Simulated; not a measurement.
# BaFeO3 (Pm-3m): equation of state

An exercise on one series of results from a longer session: the logs are not shown, and one member is left open.

The COD entry's cell or inner coordinates are ideal or old and differ from later refinements, so a difference from it is no clean test against experiment.

Method: DFT PBE+U (U_eff = 4 eV on Fe 3d), scalar-relativistic, plane waves, PAW.

2 further runs of the same task are left out: 2 that didn't finish. Runs told in other sessions of the task aren't counted.

## The structure to begin with

It takes space group Pm-3m (No. 221, cubic). The conventional cell has a = 4.001 Å, b = 4.001 Å, c = 4.001 Å, α = 90.00°, β = 90.00°, γ = 90.00°. Ba (site symmetry m-3m) is surrounded by 12 O at 2.83 Å. Fe (site symmetry m-3m) is surrounded by 6 O at 2.00 Å. O (site symmetry 4/mmm) is surrounded by 2 Fe at 2.00 Å and 4 Ba at 2.83 Å.

Coordinates:

```cif
data_structure
_symmetry_space_group_name_H-M 'P 1'
_symmetry_Int_Tables_number 1
_cell_length_a 4.0007
_cell_length_b 4.0007
_cell_length_c 4.0007
_cell_angle_alpha 90.000
_cell_angle_beta 90.000
_cell_angle_gamma 90.000
_cell_volume 64.03
loop_
_atom_site_label
_atom_site_type_symbol
_atom_site_fract_x
_atom_site_fract_y
_atom_site_fract_z
_atom_site_occupancy
Ba1 Ba 0.00000 0.00000 0.00000 1
Fe1 Fe 0.50000 0.50000 0.50000 1
O1 O 0.50000 0.50000 0.00000 1
O2 O 0.00000 0.50000 0.50000 1
O3 O 0.50000 0.00000 0.50000 1
```

An earlier run at PBE+U (U_eff = 4 eV on Fe 3d) left this cell at 12.807 Å³/atom and 0.00 GPa (6×6×6 mesh).

Volume factors to run: 0.980, 1.020, 0.960, 1.040, 1.070, 1.100, 0.945.

Set-up of the first run:

input.yaml reads:

```yaml
crystal:
  lattice:
    - [3.9738565953, 0.0, 0.0]
    - [0.0, 3.9738565953, 0.0]
    - [0.0, 0.0, 3.9738565953]
  atoms:
    - { symbol: Ba, position: [0.0, 0.0, 0.0] }
    - { symbol: Fe, position: [0.5, 0.5, 0.5], spin: 3.91 }
    - { symbol: O, position: [0.5, 0.5, 0.0] }
    - { symbol: O, position: [0.0, 0.5, 0.5] }
    - { symbol: O, position: [0.5, 0.0, 0.5] }
basis:
  ecutwfc: 420
  ecutrho_ratio: 4
kpoints:
  mp_grid: { grid: [6, 6, 6] }
hamiltonian:
  xc: pbe
  hubbard:
    sites:
      - { species: Fe, l: d, u_eff: 4.0, starting_ns: start.occupation_matrices }
    ns_hold: { iters: 6 }
scf:
  occupations: { method: gaussian, width: 0.05 }
  lower_state_search: "off"
output:
  forces: true
  stress: true
  eigenvalues: true
  populations: true
  hubbard: { sites: [{ species: Fe, l: d }] }
magnetization:
  spin_polarized: true
```

start.occupation_matrices holds the open shells' occupation matrices from the neighbouring geometry.

Run with:

```
dft run input.yaml --threads 4 --pin off --max-ram 7168MiB --backend cpu --events-out ev --progress --plain --runs-dir out
```

Steps of the session up to this table: At 0.980 of the relaxed volume; Scaling the volume by 1.020; At 0.960 of the relaxed volume; Scaling the volume by 1.040; Volume × 1.070; At 1.100 of the relaxed volume; Volume × 0.945.

One of the session's tables, all rows but one given; the rest of the session is left out.

It belongs to the step «The fit». 

```
volume (Å³/atom)  energy (meV/atom)  pressure (GPa)  moment of atom 2 (μB)
          12.102              17.39            8.34                   3.47
          12.295               8.95            5.82                   3.50
          12.551               2.10            2.75                   3.52
          12.807               0.00            0.00                   3.55
          13.063                  ?               ?                      ?
          13.319               7.30           -4.44                   3.62
          13.703              21.57           -7.21                   3.66
          14.087              41.69           -9.12                   3.71
```

Estimate the missing values for volume (Å³/atom) = 13.063.

Worked estimate for «energy (meV/atom)». A straight line through the neighbours (12.807, 0.00) and (13.319, 7.30) gives 0.00 + (7.30 − 0.00) × (13.063 − 12.807) / (13.319 − 12.807) = 3.65; a parabola fitted to 4 rows on both sides gives 1.91.

The run gave: energy (meV/atom): 1.91; pressure (GPa): -2.33; moment of atom 2 (μB): 3.59. In «energy (meV/atom)» the line misses by +1.74 and the parabola by 0.00.

Limits of these values: Warnings in the runs' records: filled band counts differ across k points, stability check not made.

Time and hardware: 8 of the runs behind this (inputs of 5 atoms) needed 1.1 to 8 s of wall time each (median 1.3 s), on 4 threads of AMD EPYC 9R45 (Zen 5). The hosts were shared with other jobs. The program was a development build.
